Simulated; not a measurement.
# NMR crystallography of Ca4Al6O13 with Ba replacing Al: given against relaxed positions

Start: a cell of Ca4Al6O13 (space group I-43m) built from a COD entry, with all atoms left at the host's positions.

```xyz
23
Lattice="-4.4300 4.4300 4.4300 4.4300 -4.4300 4.4300 4.4300 4.4300 -4.4300" Properties=species:S:1:pos:R:3 pbc="T T T"
Ca    1.4176    1.4176    1.4176
Ca   -3.0124    3.0124    3.0124
Ca    3.0124    3.0124   -3.0124
Ca    3.0124   -3.0124    3.0124
Ba    2.2150    4.4300    0.0000
Al    0.0000    2.2150    4.4300
Al    2.2150    0.0000    4.4300
Al    4.4300    2.2150    0.0000
Al    4.4300    0.0000    2.2150
Al    0.0000    4.4300    2.2150
O     0.0000    0.0000    0.0000
O     3.2339    3.2339    0.7708
O    -1.1961    1.1961    3.6592
O     1.1961    1.1961    5.2008
O     1.1961   -1.1961    3.6592
O     0.7708    3.2339    3.2339
O     3.6592   -1.1961    1.1961
O     5.2008    1.1961    1.1961
O     3.6592    1.1961   -1.1961
O    -1.1961    3.6592    1.1961
O     3.2339    0.7708    3.2339
O     1.1961    3.6592   -1.1961
O     1.1961    5.2008    1.1961
```

Sites (sets of like atoms) are named by element and the number of their first atom in this list.

Level of theory: DFT, PBE, plane waves and PAW, scalar-relativistic, 420 eV cutoff, Γ-centred 3×3×3 k-points, Fermi–Dirac smearing 0.01 eV, cell charge -1.

The largest force at the start is 19 eV/Å. Relaxing the ions at fixed cell moves them by 1.070 Å at most (atom 22, O) and 0.651 Å rms.

| site | atom | moved (Å) | first shell before | first shell after | V_zz before (10²¹ V/m²) | η before |
| --- | --- | --- | --- | --- | --- | --- |
| Ca | 1 | 0.292 | 4 O at 2.46–2.65 Å | 3 O at 2.22–2.30 Å; also 1 O at 2.76 Å | -4.82 | 0.18 |
| Ba | 5 | 0.000 | 4 O at 1.75 Å | 4 O at 2.56 Å | 27.8 | 0.00 |
| Al6 | 6 | 0.542 | 4 O at 1.75 Å | 4 O at 1.76–1.81 Å | 0.54 | 0.65 |
| Al7 | 7 | 0.000 | 4 O at 1.75 Å | 4 O at 1.82 Å | -0.48 | 0.00 |
| O11 | 11 | 0.000 | 4 Ca at 2.46 Å | 4 Ca at 2.22 Å | 0.16 | 0.00 |
| O12 | 12 | 1.070 | 1 Ba at 1.75 Å, 1 Al at 1.75 Å, angle 127° | 1 Al at 1.78 Å, 1 Ca at 2.26 Å; also 1 Ba at 2.56 Å | 2.77 | 0.33 |
| O14 | 14 | 0.777 | 2 Al at 1.75 Å, angle 127° | 2 Al at 1.76–1.82 Å, angle 117° | 2.22 | 0.55 |
| O16 | 16 | 0.556 | 2 Al at 1.75 Å, angle 127° | 2 Al at 1.78–1.81 Å, angle 117° | 2.29 | 0.17 |

Problem. What are V_zz and η after the relaxation?

Solution. 

```json
{"site": "Ca", "atom": "1", "V_zz after": "-4.29", "η after": "0.62", "change of V_zz": "+0.53"}
{"site": "Ba", "atom": "5", "V_zz after": "-23.7", "η after": "0.00", "change of V_zz": "-51.50"}
{"site": "Al6", "atom": "6", "V_zz after": "0.77", "η after": "0.59", "change of V_zz": "–"}
{"site": "Al7", "atom": "7", "V_zz after": "6.21", "η after": "0.00", "change of V_zz": "+6.69"}
{"site": "O11", "atom": "11", "V_zz after": "0.87", "η after": "0.00", "change of V_zz": "+0.71"}
{"site": "O12", "atom": "12", "V_zz after": "2.98", "η after": "0.56", "change of V_zz": "–"}
{"site": "O14", "atom": "14", "V_zz after": "-4.39", "η after": "0.61", "change of V_zz": "–"}
{"site": "O16", "atom": "16", "V_zz after": "-2.78", "η after": "0.86", "change of V_zz": "–"}
```

The largest change of V_zz along a kept axis is on Ba, from 27.8 to -23.7. Small gradients that grow severalfold: Al7 (-0.48 to 6.21). In per cent, |V_zz| changes by -11 on Ca (all sites that start above 2, bar those whose gradient vanishes or changes sign or whose main axis turns by over 40°). Where |V_zz| stays above 0.1 and the axes keep their order, η moves most on Ca, from 0.18 to 0.62. V_zz changes sign on Ba (same axis), Al7 (same axis). On O12, O16, O14, Al6 the largest principal value lies along another axis in the second run, so the two V_zz can't be compared directly. The electronic state changes along with the positions (a gap opens), so the changes aren't those of geometry alone.

The defect repeats with the cell of 23 atoms, so it feels its images: sites between two images don't show the values beside a lone defect, and zeros or small values of η there can come from the images' arrangement. Al, Ca and O carry a gradient in the pure host already, so the values there aren't the defect's effect alone. A uniform background compensates the cell's charge.
Before: The run isn't spin-polarised, and a state with spin may lie lower. The defect cell has no gap above 0.1 eV on its mesh, so the values can hang on the smearing and the k-mesh. Without spin–orbit coupling (the program notes it for Ba) the gradients can shift by some per cent, and by up to a factor of two, as the program warns. The cell keeps the host's lattice, where the PBE pressure is 17 GPa (in a charged cell this depends on the convention for the mean potential). The neighbours have not yet relaxed around the defect (largest force 19 eV/Å), so the values at and beside it are those of a strained start, not of the defect in a real crystal.
After: The relaxation keeps the site symmetry -4 of the start, so the impurity can't leave its site; a start off the site could end lower. Without spin–orbit coupling (the program notes it for Ba) the gradients can shift by some per cent, and by up to a factor of two, as the program warns.

Of two timed runs behind this (inputs of 23 atoms), the shorter took 44 s of wall time and the longer 5.3 min, on one thread of Arm Neoverse V1. Launch command: `dft run input.yaml --threads 1 --pin off --max-ram 2560MiB --backend cpu --events-out ev --progress --plain --runs-dir out`. The machines were shared, and the program was a development build.
